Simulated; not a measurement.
# ZnSe (Stilleite): the effect of functional

The system is ZnSe (Stilleite).

```xyz
2
Lattice="0.0000 2.7955 2.7955 2.7955 0.0000 2.7955 2.7955 2.7955 0.0000" Properties=species:S:1:pos:R:3 pbc="T T T"
Se    4.1933    4.1933    4.1933
Zn    0.0000    0.0000    0.0000
```

The cell isn't the ideal one: volume scaled by 0.96.

Alike in all runs:

```yaml
Program: an electronic-structure code
Task: single point
Potentials_or_basis: all-electron LAPW, scalar-relativistic
Cutoff: 322 eV (chosen from the basis error)
Basis_error_allowed: 0.001 eV/atom
k_mesh: 8 × 8 × 8
Occupations: fermi-dirac, width 0.05 eV
Spin: no spin polarisation
```

```csv
functional,gap on the mesh (eV),pressure (GPa)
LDA,1.20,-0.9
PBEsol,?,?
r2SCAN,2.05,2.9
```

Problem. What does the run with functional PBEsol give?

Solution. gap on the mesh 1.33 eV; pressure 1.6 GPa.

Time and hardware: 3 timed runs behind this (inputs of 2 atoms) needed 26 to 33 s of wall time each, on one thread of Intel Xeon at 2.5 GHz (Skylake/Cascade Lake). The hosts were shared with other jobs. The program was a development build.
